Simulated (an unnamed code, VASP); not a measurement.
NiO2: VASP beside the unnamed code

```
O Ni
1.0
     2.81118    0.00000    0.00000
    -1.40559    2.43454    0.00000
     0.00000    0.00000   29.76633
O Ni
2 1
Direct
  0.99663 0.99327 0.46823
  0.66330 0.32659 0.53177
  0.32997 0.65993 0.50000
```

Alike in both runs: functional PBE; dispersion D3(BJ); k mesh 12 × 12 × 1; occupations gaussian, width 0.02 eV; no spin polarisation.

The unnamed code relaxed the structure, and its values are those at the end. VASP's run is a single point on that final structure, the one shown.

|  | VASP | unnamed code |
| --- | --- | --- |
| version | VASP 6.6.1 | unnamed code |
| potentials or method | VASP PAW PBE potentials, release 64 (O, Ni) | scalar-relativistic, plane waves, PAW |
| plane-wave cutoff (eV) | 520 | 420 |
| valence electrons in the cell | 22 | 30 |

```csv
,VASP,unnamed code,unnamed code less VASP
gap on the k mesh at the Fermi level (eV),1.30,1.32,+0.019
least direct gap on the mesh (eV),1.51,1.53,+0.017
rms of the force components (eV/Å),0.032,0.000,-0.0323
```

With one functional, cell and mesh, what is left measures potentials, basis and numerics. The two sets of potentials don't hold the same shells in valence.

As with any semilocal functional, this PBE gap is likely too small. Spin polarisation is off, so any magnetic state and its effect on volume and gap are missing.
